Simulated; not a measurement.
**Te2W: a single-point run**

The task is a single-point run on Te2W. The structure is shown as the input types it.

Program: an electronic-structure code. Level of theory: density functional or hybrid calculation with the settings of its input, plane waves (as first typed). These are calculated values, not measurements.

2 further runs of the same task are left out: 2 that didn't finish.

**1. The starting structure**

Symmetry: P6_3/mmc, No. 194, hexagonal system. Conventional cell: a = 3.539 Å, b = 3.539 Å, c = 14.206 Å, α = 90.00°, β = 90.00°, γ = 120.00°. Te (site symmetry 3m) is surrounded by 3 W at 2.72 Å. W (site symmetry -6m2) is surrounded by 6 Te at 2.72 Å.

Structure file:

```cif
data_structure
_symmetry_space_group_name_H-M 'P 1'
_symmetry_Int_Tables_number 1
_cell_length_a 3.5392
_cell_length_b 3.5392
_cell_length_c 14.2059
_cell_angle_alpha 90.000
_cell_angle_beta 90.000
_cell_angle_gamma 120.000
_cell_volume 154.10
loop_
_atom_site_label
_atom_site_type_symbol
_atom_site_fract_x
_atom_site_fract_y
_atom_site_fract_z
_atom_site_occupancy
Te1 Te 0.33333 0.66667 0.87667 1
Te2 Te 0.66667 0.33333 0.12333 1
Te3 Te 0.66667 0.33333 0.37667 1
Te4 Te 0.33333 0.66667 0.62333 1
W1 W 0.33333 0.66667 0.25000 1
W2 W 0.66667 0.33333 0.75000 1
```

**2. Running it**

Contents of input.yaml:

```yaml
crystal:
  lattice:
    - [3.5391914008, 0.0, 0.0]
    - [-1.7695957004, 3.065029662, 0.0]
    - [0.0, 0.0, 14.2059350383]
  atoms:
    - { symbol: Te, position: [0.3333333333, 0.6666666667, 0.876668882] }
    - { symbol: Te, position: [0.6666666667, 0.3333333333, 0.123331118] }
    - { symbol: Te, position: [0.6666666667, 0.3333333333, 0.376668882] }
    - { symbol: Te, position: [0.3333333333, 0.6666666667, 0.623331118] }
    - { symbol: W, position: [0.3333333333, 0.6666666667, 0.25] }
    - { symbol: W, position: [0.6666666667, 0.3333333333, 0.75] }
kpoints:
  mp_grid: { grid: [6, 6, 2] }
hamiltonian:
  xc: pbesol
scf:
  occupations: { method: fixed }
  n_extra_bands: 5
  max_iter: 51
output:
  forces: true
  stress: true
  eigenvalues: true
basis:
  ecutwfc: 120
```

On the command line:

```console
$ dft run input.yaml --threads 4 --pin off --max-ram 4608MiB --backend cpu --events-out ev --progress --plain --runs-dir out
```

Q: Will this input give a usable result? If not, why, and what should change?

This run ends as converged, with warnings (cutoff below recommended). Its log warns: «basis.ecutwfc = 120 eV is below the records' recommended 420 eV ...»

In the input, basis.ecutwfc is 120. The cutoff lies far under what these potentials need. The potentials' recommended cutoff is 420 eV.

To check: delete basis.ecutwfc (the default then holds).

Of two timed runs behind this (inputs of 6 atoms), the shorter took 3.4 s of wall time and the longer 5.8 s, on 4 threads of Intel Xeon at 2.5 GHz (Skylake/Cascade Lake). Among them: PBEsol single point, 5.8 s. The hosts were shared, and the program was a development build.
